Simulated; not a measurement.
# LaSi (Cmcm): zero-pressure volume and bulk modulus with PBEsol + D3(BJ)

One table from this session's results is given with a row withheld; the runs are named, their logs left out.

Program: an electronic-structure code. Level of theory: DFT PBEsol + D3(BJ), scalar-relativistic, plane waves, PAW. These are calculated values, not measurements.

1 further run of the same task is left out (set aside as unsound or not needed). Runs told in other sessions of the task aren't counted.

## Starting point

The structure is orthorhombic, space group Cmcm (No. 63). The conventional cell has a = 4.584 Å, b = 13.510 Å, c = 6.647 Å, α = 90.00°, β = 90.00°, γ = 90.00°. Around La (site symmetry m2m) lie 6 Si at 3.17 to 3.23 Å. La (site symmetry m2m) is surrounded by 8 Si at 3.14 to 3.24 Å and 5 La at 3.60 to 3.79 Å. Around Si (site symmetry m) lie 2 Si at 2.49 to 2.61 Å and 7 La at 3.14 to 3.24 Å.

Coordinates:

```cif
data_structure
_symmetry_space_group_name_H-M 'P 1'
_symmetry_Int_Tables_number 1
_cell_length_a 7.1332
_cell_length_b 7.1332
_cell_length_c 6.6471
_cell_angle_alpha 90.000
_cell_angle_beta 90.000
_cell_angle_gamma 142.512
_cell_volume 205.84
loop_
_atom_site_label
_atom_site_type_symbol
_atom_site_fract_x
_atom_site_fract_y
_atom_site_fract_z
_atom_site_occupancy
La1 La 0.27472 0.72528 0.25000 1
La2 La 0.72528 0.27472 0.75000 1
La3 La 0.55124 0.44876 0.25000 1
La4 La 0.44876 0.55124 0.75000 1
Si1 Si 0.09136 0.90864 0.93722 1
Si2 Si 0.90864 0.09136 0.06278 1
Si3 Si 0.90864 0.09136 0.43722 1
Si4 Si 0.09136 0.90864 0.56278 1
```

An earlier run on this cell at PBE gave -0.28 GPa at 25.730 Å³/atom (6×6×4 mesh), a metal on this mesh.

The first run:

The input, input.yaml:

```yaml
crystal:
  lattice:
    - [2.2921804215, -6.7548639021, 0.0]
    - [2.2921804215, 6.7548639021, 0.0]
    - [0.0, 0.0, 6.6471072746]
  atoms:
    - { symbol: La, position: [0.2747152202, 0.7252847798, 0.25] }
    - { symbol: La, position: [0.7252847798, 0.2747152202, 0.75] }
    - { symbol: La, position: [0.5512371562, 0.4487628438, 0.25] }
    - { symbol: La, position: [0.4487628438, 0.5512371562, 0.75] }
    - { symbol: Si, position: [0.0913623291, 0.9086376709, 0.93721785] }
    - { symbol: Si, position: [0.9086376709, 0.0913623291, 0.06278215] }
    - { symbol: Si, position: [0.9086376709, 0.0913623291, 0.43721785] }
    - { symbol: Si, position: [0.0913623291, 0.9086376709, 0.56278215] }
basis:
  ecutwfc: 420
  ecutrho_ratio: 4
kpoints:
  mp_grid: { grid: [6, 6, 4] }
hamiltonian:
  xc: pbesol
  dispersion: d3bj
scf:
  occupations: { method: gaussian, width: 0.05 }
output:
  forces: true
  stress: true
  eigenvalues: true
relax:
  f_tol: 0.02
  max_steps: 40
  cell: { stress_tol: 0.2, fix: [volume] }
```

Started as:

```
> dft run input.yaml --threads 8 --pin off --max-ram 12288MiB --backend cpu --events-out ev --progress --plain --runs-dir out
```

Among the steps run: At the given cell; Stepping to 24.778 Å³/atom; Stepping to 23.589 Å³/atom; Stepping to 23.516 Å³/atom; Volume × 0.98 of the new zero; Volume × 1.02 of the new zero; Volume × 0.96 of the new zero; Volume × 1.04 of the new zero.

One table of the session follows, with a row left open; its other results are not shown here.

It belongs to the step «Energy and pressure against volume». 

| volume (Å³/atom) | energy (meV/atom) | pressure (GPa) |
| --- | --- | --- |
| 22.576 | 8.72 | 3.03 |
| 23.046 | ? | ? |
| 23.516 | 0.00 | -0.01 |
| 23.987 | 2.05 | -1.35 |
| 24.457 | 7.87 | -2.61 |

**Question.** Estimate the row for volume (Å³/atom) = 23.046.

Worked estimate for «energy (meV/atom)». A straight line through the neighbours (22.576, 8.72) and (23.516, 0.00) gives 8.72 + (0.00 − 8.72) × (23.046 − 22.576) / (23.516 − 22.576) = 4.36; a parabola fitted to 3 rows on both sides gives 2.23.

The run gave: energy (meV/atom): 2.10; pressure (GPa): 1.46. In «energy (meV/atom)» the line misses by +2.26 and the parabola by +0.13.

Run times: 9 of the runs behind this (inputs of 8 atoms) took 28 to 33 s of wall time each (median 29 s), on 8 threads of Intel Xeon at 2.5 GHz (Skylake/Cascade Lake). Of these: PBE fixed-volume relaxation, 29 s. The hosts were shared with other jobs. The program was a development build.
